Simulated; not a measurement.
MgSe: the effect of functional

Crystal: MgSe.

```xyz
2
Lattice="0.0000 2.7614 2.7614 2.7614 0.0000 2.7614 2.7614 2.7614 0.0000" Properties=species:S:1:pos:R:3 pbc="T T T"
Se    2.7614    2.7614    2.7614
Mg    0.0000    0.0000    0.0000
```

The cell isn't the ideal one: volume scaled by 1.04.

Alike in all runs:

* Program: an electronic-structure code
* Task: single point
* Potentials or basis: all-electron LAPW, scalar-relativistic
* Cutoff: 185 eV (chosen from the basis error)
* Basis error allowed: 0.001 eV/atom
* k mesh: 8 × 8 × 8
* Occupations: fermi-dirac, width 0.05 eV
* Spin: no spin polarisation

```csv
functional,gap on the mesh (eV),pressure (GPa)
LDA,1.60,-4.3
PBEsol,1.71,-2.4
r2SCAN,?,?
```

**Question.** What does the run with functional r2SCAN give?

**Answer.** gap on the mesh 2.43 eV; pressure -1.7 GPa.

A k mesh can miss the band edges.

Wall times with 2 atoms in the input: LDA single point, 1.4 s; PBEsol single point, 1.5 s; r2SCAN single point, 2 s. They ran on one thread of AMD EPYC 9R45 (Zen 5). This isn't a like-for-like benchmark. The hosts were shared with other jobs. The program was a development build.
